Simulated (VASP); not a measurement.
# InAs (Fm-3m) in VASP: further runs

The runs below take InAs through single point, with HSE06, PBE.

Everything below comes from runs of VASP 6.6.1. Logs are shortened: lines on timing, memory, paths and dates and some standing lists are left out, and cuts for length are marked.

### 1 The undisturbed crystal

The structure is cubic, space group Fm-3m (No. 225). The conventional cell has a = 5.755 Å, b = 5.755 Å, c = 5.755 Å, α = 90.00°, β = 90.00°, γ = 90.00°. In (site symmetry m-3m) has 6 As at 2.88 Å as nearest neighbours. As (site symmetry m-3m) has 6 In at 2.88 Å as nearest neighbours.

Measurements of this composition are mostly on another form, of space group No. 216.

### 2 Single point, HSE06 (supercell [3, 3, 2], atoms moved at random, drawn with an rms of 0.05 Å)

File POSCAR:

```
InAs
1.0
    0.0000000000      8.6319120000      8.6319120000
    8.6319120000      0.0000000000      8.6319120000
    5.7546080000      5.7546080000      0.0000000000
In As
18 18
Direct
    0.1680680000      0.1664140000      0.2521810000
    0.1712800000      0.1636050000      0.7478000000
    0.1692430000      0.4986910000      0.2491650000
    0.1671550000      0.5014120000      0.7494160000
    0.1668260000      0.8314990000      0.2489120000
    0.1651870000      0.8337970000      0.7524270000
    0.5009260000      0.1657690000      0.2472700000
    0.5044770000      0.1656880000      0.7500310000
    0.5011250000      0.4982680000      0.2384650000
    0.5014830000      0.4992730000      0.7488900000
    0.4937310000      0.8382900000      0.2536060000
    0.4987260000      0.8369120000      0.7552820000
    0.8316540000      0.1689280000      0.2439280000
    0.8298240000      0.1678020000      0.7488660000
    0.8316460000      0.5013460000      0.2476060000
    0.8323490000      0.4992240000      0.7516610000
    0.8344080000      0.8333740000      0.2530340000
    0.8351550000      0.8297690000      0.7510810000
   -0.0018010000      0.0049790000     -0.0028860000
   -0.0026810000      0.0015900000      0.4975110000
   -0.0013270000      0.3312470000      0.0034120000
    0.0014600000      0.3302510000      0.4988500000
   -0.0019550000      0.6628910000      0.0068910000
    0.0011690000      0.6644640000      0.5046310000
    0.3364900000     -0.0022760000     -0.0008130000
    0.3286020000     -0.0004180000      0.5052980000
    0.3340970000      0.3352640000     -0.0034700000
    0.3280860000      0.3344270000      0.4993690000
    0.3318660000      0.6659090000      0.0057440000
    0.3349230000      0.6667050000      0.4999380000
    0.6654250000      0.0009120000      0.0032000000
    0.6650400000     -0.0061960000      0.5079440000
    0.6644880000      0.3305580000      0.0034400000
    0.6664550000      0.3365420000      0.4969220000
    0.6701660000      0.6674040000     -0.0017600000
    0.6618480000      0.6662220000      0.5026630000
```

File INCAR.step1:

```
SYSTEM = InAs
  ALGO = Normal
  EDIFF = 1E-5
  ENCUT = 520
  GGA = PE
  ISIF = 2
  ISMEAR = 0
  LASPH = .TRUE.
  LCHARG = .FALSE.
  LREAL = Auto
  LUSENCCL = .FALSE.
  LWAVE = .TRUE.
  NBANDS = 186
  NELM = 80
  NSIM = 16
  PREC = Accurate
  SIGMA = 0.05
```

File INCAR.step2:

```
SYSTEM = InAs
  ALGO = Normal
  EDIFF = 1E-5
  ENCUT = 520
  GGA = PE
  HFSCREEN = 0.2
  ISIF = 2
  ISMEAR = 0
  ISTART = 1
  LASPH = .TRUE.
  LCHARG = .FALSE.
  LHFCALC = .TRUE.
  LREAL = Auto
  LUSENCCL = .FALSE.
  LWAVE = .FALSE.
  NBANDS = 186
  NELM = 80
  NSIM = 16
  PREC = Accurate
  PRECFOCK = Fast
  SIGMA = 0.05
```

File KPOINTS:

```
k-points
0
G
  1 1 1
  0 0 0
```

Potentials or basis: VASP PAW PBE potentials, release 64 (In_d, As).

Launch:

```sh
> cat potpaw_PBE.64/In_d/POTCAR potpaw_PBE.64/As/POTCAR > POTCAR
> cp INCAR.step1 INCAR
> mpirun -np 1 vasp_gam > vasp.out
> cp INCAR.step2 INCAR
> mpirun -np 1 vasp_gam > vasp.out
```

OUTCAR:

```text
SYSTEM = InAs
   EDIFF = 1E-5
   ENCUT = 520
   GGA = PE
   HFSCREEN = 0.2
   ISIF = 2
   ISMEAR = 0
   ISTART = 1
   LASPH = .TRUE.
   LHFCALC = .TRUE.
   LREAL = Auto
   NELM = 80
   PREC = Accurate
   PRECFOCK = Fast

 ion  position               nearest neighbor table
   1  0.168  0.166  0.252-  22 2.83  26 2.84  27 2.89  21 2.89  20 2.90  25 2.91  11 3.99
   2  0.171  0.164  0.748-  26 2.81  28 2.83  19 2.86  25 2.87  22 2.90  21 2.92  12 3.99
   3  0.169  0.499  0.249-  28 2.81  29 2.85  27 2.86  23 2.87  24 2.90  22 2.90   9 4.01
   4  0.167  0.501  0.749-  24 2.84  27 2.86  30 2.87  23 2.88  28 2.88  21 2.92
   5  0.167  0.831  0.249-  29 2.83  24 2.87  30 2.90  20 2.90  25 2.90  19 2.91
   6  0.165  0.834  0.752-  26 2.84  19 2.89  30 2.90  29 2.90  20 2.92  23 2.92
   7  0.501  0.166  0.247-  31 2.83  33 2.83  27 2.88  28 2.91  32 2.92  26 2.92  11 4.02   9 4.02

   8  0.504  0.166  0.750-  31 2.85  34 2.87  32 2.88  27 2.88  25 2.90  28 2.97  14 3.98
   9  0.501  0.498  0.238-  33 2.80  29 2.80  28 2.91  34 2.92  35 2.92  30 2.96  10 3.98  16 4.00
                             3 4.01   7 4.02
  10  0.501  0.499  0.749-  36 2.83  34 2.85  27 2.86  30 2.87  33 2.87  29 2.92   9 3.98
  11  0.494  0.838  0.254-  25 2.82  26 2.84  30 2.85  36 2.89  31 2.89  35 2.95   1 3.99   7 4.02

  12  0.499  0.837  0.755-  32 2.79  25 2.79  35 2.88  26 2.91  29 2.92  36 2.93   2 3.99
  13  0.832  0.169  0.244-  33 2.83  19 2.84  21 2.84  20 2.89  34 2.90  32 2.95  16 4.02
  14  0.830  0.168  0.749-  31 2.86  34 2.86  33 2.87  20 2.88  19 2.88  22 2.88   8 3.98
  15  0.832  0.501  0.248-  35 2.83  23 2.83  34 2.85  21 2.87  36 2.89  22 2.91
  16  0.832  0.499  0.752-  35 2.87  24 2.88  21 2.88  36 2.90  33 2.90  22 2.91   9 4.00  13 4.02
[... 19 lines left out ...]
  35  0.670  0.667  0.998-  18 2.83  15 2.83  16 2.87  12 2.88   9 2.92  11 2.95
  36  0.662  0.666  0.503-  10 2.83  11 2.89  15 2.89  16 2.90  12 2.93  17 2.93

  LATTYP: Found a base centered monoclinic cell.
 ALAT       =    17.7368930684
 B/A-ratio  =     0.6882472016
 C/A-ratio  =     0.4588314677
 COS(beta)  =    -0.2294157339

  Lattice vectors:

 A1 = (  -5.7546080000,   2.8773040000,   8.6319120000)
 A2 = (   2.8773040000,  -5.7546080000,   8.6319120000)
 A3 = (   5.7546080000,   5.7546080000,   0.0000000000)

Analysis of symmetry for initial positions (statically):
=====================================================================
 Subroutine PRICEL returns:
 Original cell was already a primitive cell.

 Routine SETGRP: Setting up the symmetry group for a
 base centered monoclinic supercell.

 Subroutine GETGRP returns: Found  1 space group operations
 (whereof  1 operations were pure point group operations)
 out of a pool of  4 trial point group operations.

The static configuration has the point symmetry C_1 .
[... 176 lines left out ...]
     AMIX     =   0.40;   BMIX     =  1.00
     AMIX_MAG =   1.60;   BMIX_MAG =  1.00
  volume/ion in A,a.u.               =      23.82       160.75
  Fermi-wavevector in a.u.,A,eV,Ry     =   1.183505  2.236499 19.057448  1.400683
  Thomas-Fermi vector in A             =   2.319738
   LORBIT       =      0    0 simple, 1 ext, 2 COOP (PROOUT), +10 PAW based schemes
   GGA     = PE    functional components
   LHFCALC =     T    Hartree Fock is set to
   PRECFOCK=fast      Normal, Fast or Accurate (Low or Medium for compatibility)
   ENCUT4O =  -1.0   cutoff for four orbital integrals eV
   NKREDX  =     1    reduce k-point grid by
   NKREDY  =     1    reduce k-point grid by
   NKREDZ  =     1    reduce k-point grid by
   AEXX    =    0.2500 exact exchange contribution
   HFSCREEN=    0.2000 screening length (either q_TF or 0.3 A-1)
   HFSCREENC=   0.2000 screening length for correlation (either q_TF or 0.3 A-1)
   ENCUTFOCK=  -1.0 apply spherical cutoff to Coloumb kernel
   IVDW    =     0    specifies the selected vdW correction
   LEPSILON=     F    determine dielectric tensor
   LRPA    =     F    only Hartree local field effects (RPA)
 non-spin polarized calculation
 Gauss-broadening in eV      SIGMA  =   0.05
  energy-cutoff  :      520.00
  volume of cell :      857.55
 maximum number of plane-waves:     11486
 NGX is ok and might be reduce to    90
  NGX = 48; NGY = 48; NGZ = 32

 number of electron     324.0000003 magnetization

 Free energy of the ion-electron system (eV)
  ---------------------------------------------------
  ext. energy  EPLUGINS =         0.00000000
  ---------------------------------------------------
  free energy    TOTEN  =      -145.59812667 eV

  energy without entropy =     -145.59790253  energy(sigma->0) =     -145.59801460

 E-fermi :   5.6405     XC(G=0):  -8.3523

 val. band max:        5.5199401819   @ k =   0.0000   0.0000   0.0000
 cond. band min:       5.7582340116   @ k =   0.0000   0.0000   0.0000
 fundamental gap:      0.2382938296
 Fermi energy:         5.6404624289

 k-point     1 :       0.0000    0.0000    0.0000
  band No.  band energies     occupation
      1     -10.5627      2.00000
      2     -10.5552      2.00000
      3     -10.5531      2.00000
      4     -10.5437      2.00000
      5     -10.5305      2.00000
      6     -10.5233      2.00000
[... 166 lines left out ...]
    173       8.2629      0.00000
    174       8.2795      0.00000
 [bands above 174 left out]

------------------------ aborting loop because EDIFF is reached ----------------------------------------

  FORCE on cell =-STRESS in cart. coord.  units (eV):
  Direction    XX          YY          ZZ          XY          YZ          ZX
  --------------------------------------------------------------------------------------
  -------------------------------------------------------------------------------------
  Total       12.0629897     11.0690673     13.3291651     15.1941316      3.0365120      2.7990335
  in kB       22.5375027     20.6805394     24.9031212     28.3874719      5.6731705      5.2294852
  external PRESSURE =      22.7070544 kB  Pullay stress =       0.0000000 kB

 VOLUME and BASIS-vectors are now :
 -----------------------------------------------------------------------------
  energy-cutoff  :      520.00
  volume of cell :      857.55
      direct lattice vectors                 reciprocal lattice vectors
     0.000000000  8.631912000  8.631912000    -0.057924594  0.057924594  0.057924594
     8.631912000  0.000000000  8.631912000     0.057924594 -0.057924594  0.057924594
     5.754608000  5.754608000  0.000000000     0.086886891  0.086886891 -0.086886891

 POSITION                                       TOTAL-FORCE (eV/Angst)
 -----------------------------------------------------------------------------------
      2.88767      2.90195      2.88722        -0.098439      0.136551     -0.132932
      5.71552      5.78177      2.89070         0.213466      0.071053     -0.016569
      5.73850      2.89474      5.76555         0.103266     -0.182087     -0.083330
      8.64074      5.75546      5.77101         0.010806      0.129183     -0.123409
      8.60982      2.87242      8.61745         0.077502     -0.105708      0.050067
     11.52718      5.75580      8.62314         0.011029      0.060073     -0.061172
[... 28 lines left out ...]
     11.50545     11.52929     11.54579        -0.194268      0.315161      0.246359
      8.64340      8.60564     11.46378         0.154490     -0.132675     -0.045076
 -----------------------------------------------------------------------------------
    total drift:                               -0.011289     -0.037365     -0.004187

  FREE ENERGIE OF THE ION-ELECTRON SYSTEM (eV)
  ---------------------------------------------------
  free  energy   TOTEN  =      -145.5981266707 eV

  energy  without entropy=     -145.5979025295  energy(sigma->0) =     -145.59801460
```

OUTCAR.step1:

```text
SYSTEM = InAs
   EDIFF = 1E-5
   ENCUT = 520
   GGA = PE
   ISIF = 2
   ISMEAR = 0
[... 489 lines left out ...]
      8.60982      2.87242      8.61745         0.123055     -0.020584      0.033870
     11.52718      5.75580      8.62314         0.014284      0.046964     -0.117830
[... 28 lines left out ...]
     11.50545     11.52929     11.54579         0.008510      0.078588      0.007625
      8.64340      8.60564     11.46378         0.095176      0.064137      0.115182
 -----------------------------------------------------------------------------------
    total drift:                               -0.008937     -0.037116     -0.003611

  FREE ENERGIE OF THE ION-ELECTRON SYSTEM (eV)
  ---------------------------------------------------
  free  energy   TOTEN  =      -121.8548568614 eV

  energy  without entropy=     -121.6200416950  energy(sigma->0) =     -121.73744928
```

OSZICAR.step1:

```text
N       E                     dE             d eps       ncg     rms          rms(c)
DAV:   1     0.407077985535E+04    0.40708E+04   -0.16612E+05   372   0.229E+03
DAV:   2     0.605199908295E+03   -0.34656E+04   -0.33938E+04   372   0.597E+02
DAV:   3    -0.663329568121E+02   -0.67153E+03   -0.64296E+03   488   0.233E+02
[... 14 lines left out ...]
DAV:  18    -0.121854844218E+03    0.61262E-03   -0.36215E-03   488   0.146E-01    0.759E-02
DAV:  19    -0.121854861991E+03   -0.17773E-04   -0.42837E-04   456   0.636E-02    0.482E-02
DAV:  20    -0.121854872138E+03   -0.10147E-04   -0.25570E-04   392   0.510E-02    0.412E-02
DAV:  21    -0.121854864345E+03    0.77927E-05   -0.12876E-04   360   0.368E-02    0.261E-02
DAV:  22    -0.121854856861E+03    0.74840E-05   -0.39548E-05   296   0.201E-02
   1 F= -.12185486E+03 E0= -.12173745E+03  d E =-.234815E+00
```

Wall time 5.5 min (1 × NVIDIA H100 80GB with 1 thread of AMD EPYC 7R13 (Zen 3), shared host); peak memory 3.2 GiB.

The run converged, but some of its settings lie outside the range that counts as converged, so its numbers aren't taken as properties of the crystal.

Results:

```yaml
Free_energy: -145.5981 eV
Pressure: 2.3 GPa
Largest_force: 0.564 eV/Å
Band_gap_on_the_k_mesh: 0.24 eV
```

Caveat: the k mesh is coarse (spacing up to 0.95 Å⁻¹), so the values aren't converged, least of all with exact exchange; the PAW data sets were made with another functional, which shifts forces and pressure a little; spin-orbit coupling is left out, which moves the levels of the heavy elements; an odd mesh through Γ misses points on the zone boundary, where band edges often lie.

### 3 Single point, PBE (supercell [3, 3, 4], atoms moved at random, drawn with an rms of 0.05 Å)

File INCAR:

```
SYSTEM = InAs
PREC = Accurate ; ENCUT = 450
EDIFF = 1E-5 ; ISMEAR = 0
SIGMA = 0.05 ; LREAL = Auto
LASPH = .True. ; NELM = 60
ALGO = Normal ; ISIF = 2
LWAVE = .False. ; LCHARG = .False.
GGA = PE ; NSIM = 4
LUSENCCL = .False.
```

File KPOINTS:

```
regular mesh
0
Gamma
  1 1 1
  0 0 0
```

File POSCAR:

```
InAs
1.0
    0.0000000000      8.6319120000      8.6319120000
    8.6319120000      0.0000000000      8.6319120000
   11.5092160000     11.5092160000      0.0000000000
In As
36 36
Direct
    0.1680680000      0.1664140000      0.1260910000
    0.1712800000      0.1636050000      0.3739000000
    0.1692430000      0.1653570000      0.6245820000
    0.1671550000      0.1680780000      0.8747080000
    0.1668260000      0.4981660000      0.1244560000
    0.1651870000      0.5004630000      0.3762130000
    0.1675930000      0.4991020000      0.6236350000
    0.1711440000      0.4990220000      0.8750150000
    0.1677920000      0.8316010000      0.1192320000
    0.1681490000      0.8326060000      0.3744450000
    0.1603980000      0.8382900000      0.6268030000
    0.1653930000      0.8369120000      0.8776410000
    0.4983200000      0.1689280000      0.1219640000
    0.4964900000      0.1678020000      0.3744330000
    0.4983130000      0.1680120000      0.6238030000
    0.4990160000      0.1658910000      0.8758310000
    0.5010740000      0.5000410000      0.1265170000
    0.5018220000      0.4964350000      0.3755410000
    0.4981990000      0.5049790000      0.6235570000
    0.4973190000      0.5015900000      0.8737550000
    0.4986730000      0.8312470000      0.1267060000
    0.5014600000      0.8302510000      0.3744250000
    0.4980450000      0.8295580000      0.6284460000
    0.5011690000      0.8311300000      0.8773150000
    0.8364900000      0.1643910000      0.1245930000
    0.8286020000      0.1662480000      0.3776490000
    0.8340970000      0.1685980000      0.6232650000
    0.8280860000      0.1677600000      0.8746850000
    0.8318660000      0.4992420000      0.1278720000
    0.8349230000      0.5000380000      0.3749690000
    0.8320920000      0.5009120000      0.6266000000
    0.8317060000      0.4938040000      0.8789720000
    0.8311550000      0.8305580000      0.1267200000
    0.8331220000      0.8365420000      0.3734610000
    0.8368320000      0.8340700000      0.6241200000
    0.8285150000      0.8328890000      0.8763310000
   -0.0044370000      0.0020440000      0.0030380000
    0.0008970000      0.0020640000      0.2488280000
   -0.0012770000     -0.0012070000      0.5009930000
   -0.0014550000      0.0037700000      0.7483970000
   -0.0095830000      0.3343450000      0.0032130000
    0.0016160000      0.3282380000      0.2554290000
    0.0017360000      0.3286760000      0.5002330000
    0.0011990000      0.3339830000      0.7481930000
    0.0008800000      0.6651730000      0.0000640000
   -0.0007400000      0.6641030000      0.2497210000
   -0.0038630000      0.6667320000      0.4999680000
   -0.0027180000      0.6691970000      0.7519000000
    0.3313160000      0.0012230000      0.0004160000
    0.3310710000     -0.0017670000      0.2524330000
    0.3290240000      0.0006390000      0.5016930000
    0.3370470000      0.0019420000      0.7461970000
    0.3319390000      0.3272970000      0.0014630000
    0.3344880000      0.3313560000      0.2514790000
    0.3360460000      0.3330540000      0.4985690000
    0.3359710000      0.3314220000      0.7531630000
    0.3340180000      0.6657300000     -0.0008420000
    0.3333950000      0.6672100000      0.2498760000
    0.3366800000      0.6613230000      0.4996530000
    0.3387690000      0.6658090000      0.7475850000
    0.6644700000     -0.0010430000      0.0020680000
    0.6612260000      0.0014810000      0.2563750000
    0.6654710000     -0.0042080000      0.5011240000
    0.6677070000      0.0032220000      0.7480230000
    0.6603560000      0.3397890000     -0.0023340000
    0.6716980000      0.3288860000      0.2491190000
    0.6670400000      0.3393150000      0.4969440000
    0.6619540000      0.3393420000      0.7507590000
    0.6655960000      0.6633380000      0.0007410000
    0.6612230000      0.6710810000      0.2515560000
    0.6642540000      0.6682480000      0.5001220000
    0.6653800000      0.6638850000      0.7506170000
```

Potentials or basis: VASP PAW PBE potentials, release 64 (In_d, As).

Launch:

```sh
> cat potpaw_PBE.64/In_d/POTCAR potpaw_PBE.64/As/POTCAR > POTCAR
> mpirun -np 1 vasp_gam > vasp.out
```

It took 1.9 min on 1 × NVIDIA H100 80GB with 1 thread of AMD EPYC 7R13 (Zen 3), shared host; peak memory 2 GiB.

These settings aren't checked as converged: the numbers below hold their error.

What came out:

- Free energy: -249.7853 eV
- Pressure: 2.5 GPa
- Largest force: 0.427 eV/Å
- Band gap on the k mesh: 0.02 eV

Caveat: the k mesh is coarse (spacing up to 0.63 Å⁻¹), so the values aren't converged; spin-orbit coupling is left out, which moves the levels of the heavy elements; an odd mesh through Γ misses points on the zone boundary, where band edges often lie.

### 4 The reference run

An earlier run on the cell as given: functional PBE; potentials or basis VASP PAW PBE potentials, release 64 (In_d, As); cutoff 520 eV; k mesh 8 × 8 × 8; occupations fermi-dirac, width 0.05 eV; no spin polarisation.

- Pressure: 0.0 GPa
- Band gap on the k mesh: none (metal or under the smearing width)
